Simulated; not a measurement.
**Rb on a Li site in LiBr**

Theory: DFT PBE, scalar-relativistic, plane waves, PAW. Run with 420 eV cutoff, 2×2×2 k-mesh, shifted by half a step, Gaussian smearing of 0.01 eV, collinear spin in charge +1, -1 alone.

Host crystal, relaxed:

```yaml
crystal:
  lattice:
    - [0.00000, 2.75445, 2.75445]
    - [2.75445, 0.00000, 2.75445]
    - [2.75445, 2.75445, 0.00000]
  atoms:
    - { symbol: Li, position: [0.00000, 0.00000, 0.00000] }
    - { symbol: Br, position: [0.50000, 0.50000, 0.50000] }
```

Supercell of 32 atoms, rows in host cell vectors: -3 1 1; 1 1 -3; 1 -3 1. Atoms relax at the host's cell, keeping the symmetry that the supercell leaves at the site. The cell is small, so energies carry finite-size errors of tenths of an eV. The host's Kohn–Sham gap is 4.91 eV. Atoms are taken from and returned to the elements' standard states. Charged cells are corrected for image charges with the computed static dielectric tensor (mean 17.6) and aligned with the host's potential at far atoms (alignment terms reach 0.51 eV; the program doubts the alignment in some charges, where it is up to 0.51 eV). No band-filling term is added, and the Fermi level counts from the host's valence band top.

Defect: Rb on a Li site at (0.000, 0.000, 0.000) of the host cell.

Task: What is the formation energy of the neutral defect?

Result: 1.00 eV.

Task: Does the neutral defect carry a moment, and how do its surroundings relax?

Result: The neutral run had no spin polarisation, so a moment wasn't tested. The nearest neighbours before are 6 Br at 2.75 Å; after relaxation the atoms near the site are 6 Br at 3.04 Å; the largest move is 0.29 Å.

Task: Charges +1, 0, -1 were computed. Which is stable where in the gap?

Result: Among the charges computed the stable one is 0 at the valence band top and stays so across the gap. In charge +1, -1 the extra carrier would gain by moving to a band edge of the host, so it isn't bound in the gap. In charge +1, -1 the cell has partly filled bands: a level of the defect may be part filled, the carrier may sit in the host's bands, or levels may cross between the k points, so transitions that involve it are doubtful. Levels between neighbouring charges: (+1/0) -0.24 eV, (0/-1) 5.66 eV.

Cost: 7 of the runs behind this took 3.3 to 37 s of wall time each (median 11 s), on 1 to 4 threads of Arm Neoverse V1 or Arm Neoverse V2 (where recorded). Among them: PBE single point, 4.2 s on 4 threads; PBE relaxation (3 runs), 23 to 37 s each on 4 threads. Launch command of the longest: `dft run input.yaml --threads 4 --pin off --max-ram 6144MiB --backend cpu --events-out ev --progress --plain --runs-dir out`. This isn't a like-for-like benchmark. Some machines were shared with other jobs. The program was a development build.
